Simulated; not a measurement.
**MgRh: convergence and cost**

One table from this session's results is given with a row withheld; the runs are named, their logs left out.

Program: an electronic-structure code. Level of theory: DFT PBE, scalar-relativistic, plane waves, PAW. These are calculated values, not measurements.

1 further run of the same task is left out (set aside as unsound or not needed).

### Starting point

The structure is cubic, space group Pm-3m (No. 221). The conventional cell has a = 3.099 Å, b = 3.099 Å, c = 3.099 Å, α = 90.00°, β = 90.00°, γ = 90.00°. Mg (site symmetry m-3m) is surrounded by 8 Rh at 2.68 Å. Rh (site symmetry m-3m) is surrounded by 8 Mg at 2.68 Å.

Structure file:

```xyz
2
Lattice="3.0992 0.0000 0.0000 0.0000 3.0992 0.0000 0.0000 0.0000 3.0992" Properties=species:S:1:pos:R:3 pbc="T T T"
Mg    0.0000    0.0000    0.0000
Rh    1.5496    1.5496    1.5496
```

The structure comes from the Crystallography Open Database; it is used as listed.

### The base run, which the others are set against

input.yaml

```yaml
crystal:
  lattice:
    - [3.0992, 0.0, 0.0]
    - [0.0, 3.0992, 0.0]
    - [0.0, 0.0, 3.0992]
  atoms:
    - { symbol: Mg, position: [0.0, 0.0, 0.0] }
    - { symbol: Rh, position: [0.5, 0.5, 0.5] }
basis:
  ecutwfc: 420
kpoints:
  mp_grid: { grid: [14, 14, 14] }
hamiltonian:
  xc: pbe
scf:
  occupations: { method: gaussian, width: 0.1 }
output:
  forces: true
  stress: true
  eigenvalues: true
  populations: true
```

It was run beforehand and gave: -4163.7798 eV/atom at zero smearing, pressure 2.68 GPa, largest force 0.000 eV/Å, no gap on the mesh, in 6 SCF cycles and 2.8 s.

Set-up of the first run:

input.yaml

```yaml
crystal:
  lattice:
    - [3.0992, 0.0, 0.0]
    - [0.0, 3.0992, 0.0]
    - [0.0, 0.0, 3.0992]
  atoms:
    - { symbol: Mg, position: [0.0, 0.0, 0.0] }
    - { symbol: Rh, position: [0.5, 0.5, 0.5] }
basis:
  ecutwfc: 420
kpoints:
  mp_grid: { grid: [1, 1, 1] }
hamiltonian:
  xc: pbe
scf:
  occupations: { method: gaussian, width: 0.1 }
output:
  forces: true
  stress: true
  eigenvalues: true
```

Steps of the session up to this table: K-point mesh set to 1×1×1; K-point mesh: 2×2×2; K-point mesh: 4×4×4; K-point mesh set to 6×6×6; K-point mesh set to 8×8×8; K-point mesh: 10×10×10; K-point mesh set to 12×12×12; K-point mesh: 18×18×18; K-point mesh set to 20×20×20; K-point mesh set to 22×22×22.

One table of the session follows, with a row left open; its other results are not shown here.

It belongs to the step «The sweep of the k-point mesh side by side». 

| mesh | pressure (GPa) |
| --- | --- |
| 1×1×1 | -4.15 |
| 2×2×2 | 14.82 |
| 4×4×4 | 1.49 |
| 6×6×6 | 2.29 |
| 8×8×8 | ? |
| 10×10×10 | 2.74 |
| 12×12×12 | 2.63 |
| 14×14×14 | 2.68 |
| 18×18×18 | 2.69 |
| 20×20×20 | 2.67 |
| 22×22×22 | 2.68 |

Q: Estimate the row for 8×8×8 from the others.

As computed: pressure (GPa): 2.87. In the column «pressure (GPa)» it lies between 10×10×10 (2.74) and 2×2×2 (14.82).

Limits of these values: The error changes sign along the series, since a k mesh isn't variational, and a metal needs dense meshes to resolve its Fermi surface.

Run times: 11 of the runs behind this (PBE single point; inputs of 2 atoms) took 0.48 to 5.9 s of wall time each (median 1.4 s), on 2 threads (processor not recorded). The program was a development build.
